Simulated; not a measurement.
Crystal: EuFe2As2.

```xyz
5
Lattice="-1.9531 1.9531 6.0624 1.9531 -1.9531 6.0624 1.9531 1.9531 -6.0624" Properties=species:S:1:pos:R:3 pbc="T T T"
Eu    0.0000    0.0000    0.0000
As    0.0000    0.0000    7.7295
As    0.0000    0.0000    4.3952
Fe    0.0000    1.9531    3.0312
Fe    1.9531    0.0000    3.0312
```

Base run:

```yaml
Program: an electronic-structure code
Functional: PBE
Potentials_or_basis: built-in PAW
Cutoff: "420 eV (not typed: the program's choice for these potentials)"
k_mesh: 10 × 10 × 10
Occupations: gaussian, width 0.013 eV
Spin: collinear spin, ferromagnetic start
Starting_moments: "[7.0, 0.0, 0.0, 3.0, 3.0] μB"
```

Its results: band gap on the k mesh none (metal or under the smearing width); pressure -5.9 GPa; net moment 8.51 μB per cell; site moments Eu +6.78; As -0.06; Fe +0.79 μB; largest force 0.627 eV/Å.

**Question.** The run is repeated on the same cell with these changes: functional from PBE to LDA; occupations from gaussian, width 0.013 eV to fermi-dirac, width 0.05 eV. What comes out?

**Answer.** Band gap on the k mesh none (metal or under the smearing width); pressure -14.4 GPa; net moment 8.03 μB per cell; site moments Eu +6.76; As -0.04; Fe +0.56 μB; largest force 1.357 eV/Å.

Caveats: spin-orbit coupling is left out, which moves the levels of the heavy elements; without U or exact exchange the f levels are misplaced, which can close gaps and shift moments and volumes; only a ferromagnetic start was run, and an antiferromagnetic order may lie lower in energy; the PAW data sets come from PBE, with cores solved anew for the run's functional, which leaves a small shift of forces and pressure (some runs); forces of over 1 eV/Å show positions far from the minimum, so gaps and moduli don't describe the material at rest (some runs).

Wall time of the runs with 5 atoms in the input: LDA band structure, 45 s on 2 threads of AMD EPYC 9R45 (Zen 5); PBE single point, 2.7 min on 2 threads of Intel Xeon Platinum 8488C (Sapphire Rapids). Launch command: `dft run input.yaml --threads 2 --pin off --max-ram 5632MiB --backend cpu --events-out ev --progress --plain --runs-dir out`. Each time covers all that its run computed. The hosts were shared with other jobs. The program was a development build.
